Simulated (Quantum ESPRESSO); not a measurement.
**SiTe2 under changes of volume**

One of the cells (29.516 Å³/atom); the others are scaled copies at fixed shape and fractional positions:

```
Te Si
1.0
     3.80047    0.00000    0.00000
    -1.90024    3.29130    0.00000
     0.00000    0.00000    7.07909
Te Si
2 1
Direct
  0.66667 0.33333 0.22659
  0.33333 0.66667 0.77341
  0.00000 0.00000 0.00000
```

The cell comes from a database or a generator and needn't be the stable form of this composition.

- Program: Quantum ESPRESSO 7.5
- Functional: PBEsol
- Potentials or basis: GBRV 1.5 PBEsol
- Cutoff: 612 eV
- Density cutoff: 4898 eV
- k mesh: 8 × 8 × 4
- Occupations: fermi-dirac, width 0.05 eV
- Spin: no spin polarisation

```tsv
volume (Å³/atom)	energy over the lowest point (meV/atom)	pressure (GPa)	largest force (eV/Å)
27.745	6.80	2.3	0.663
28.336	?	?	?
28.926	0.00	-0.3	0.279
29.516	3.30	-1.4	0.109
30.107	10.42	-2.4	0.047
30.697	20.95	-3.3	0.192
31.287	34.50	-4.0	0.325
```

Question: What does the run at 28.336 Å³/atom give?

Answer: Energy over the lowest point 0.99 meV/atom; pressure 0.9 GPa; largest force 0.463 eV/Å.

Worked out: A Birch-Murnaghan fit of order 3 (a polynomial in V^(-2/3)) to the other rows has its minimum at 28.76 Å³/atom with B0 = V·E''(V) = 59 GPa and B' = 4.6 at fixed shape and positions, which overstates the stiffness. It gives 0.99 meV/atom at 28.336 Å³/atom, against the run's 0.99, and -dE/dV = 0.9 GPa, against 0.9.

Energies are extrapolated to zero smearing.

Caveats: this functional lacks dispersion, which binds the layers, so the pressure and a relaxed spacing across them are unreliable.

Run times: 7 timed runs behind this (PBEsol single point; inputs of 3 atoms) took 15 to 16 s of wall time each (median 15 s), on 2 MPI ranks of Arm Neoverse V2. Launch command: `OMP_NUM_THREADS=1 mpirun -n 2 pw.x -nk 2 -in pw.in > pw.out`. The hosts were shared, so the times are rough.
